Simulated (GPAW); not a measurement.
A run of GPAW 26.7.0 is set up as follows.

run.py

```python
from ase.filters import FrechetCellFilter
from ase.io import read, write
from ase.optimize import BFGS
from gpaw import GPAW, PW

atoms = read('POSCAR')

calc = GPAW(mode=PW(600),
            xc='PBE',
            kpts={'size': (8, 8, 8), 'gamma': True},
            occupations={'name': 'fermi-dirac', 'width': 0.05},
            nbands=18,
            convergence={'density': 1e-05, 'forces': 0.0001},
            maxiter=150,
            txt='gpaw.txt')
atoms.calc = calc
opt = BFGS(FrechetCellFilter(atoms), trajectory='relax.traj', logfile='-')
done = opt.run(fmax=0.02, steps=60)
calc.write('gs.gpw')
write('result.traj', atoms)
print('Converged:', done)
print('Cell:', atoms.cell.cellpar().round(4))
print('Volume:', round(atoms.get_volume(), 4))
print(atoms.get_scaled_positions().round(5))
```

File POSCAR:

```
CdS
1.0
    0.0000000000      2.7532440000      2.7532440000
    2.7532440000      0.0000000000      2.7532440000
    2.7532440000      2.7532440000      0.0000000000
Cd S
1 1
Direct
    0.0000000000      0.0000000000      0.0000000000
    0.5000000000      0.5000000000      0.5000000000
```

Potentials or basis: GPAW PAW data sets (gpaw-data 1.2.1), pw.

Command:

```sh
$ OMP_NUM_THREADS=1 python run.py
```

Question: What does it give for the space group after relaxing (to 0.05 Å)?

Answer: Fm-3m (No. 225).

Question: Predict the band gap on the k mesh.

Answer: 0.24 eV, indirect (least direct gap 1.62 eV).

Final structure:
```
CELL_PARAMETERS angstrom
0.00000 2.74405 2.74405
2.74405 0.00000 2.74405
2.74405 2.74405 0.00000
ATOMIC_POSITIONS crystal
Cd 0.00000 0.00000 0.00000
S 0.50000 0.50000 0.50000
```

Caveat: the real-space grid changes only in steps as the cell moves. A k mesh can miss the band edges.

The PBE cell relaxation behind this (2 atoms in its input) took 44 s of wall time on one thread of Arm Neoverse V1. The host was shared, so the time is rough.
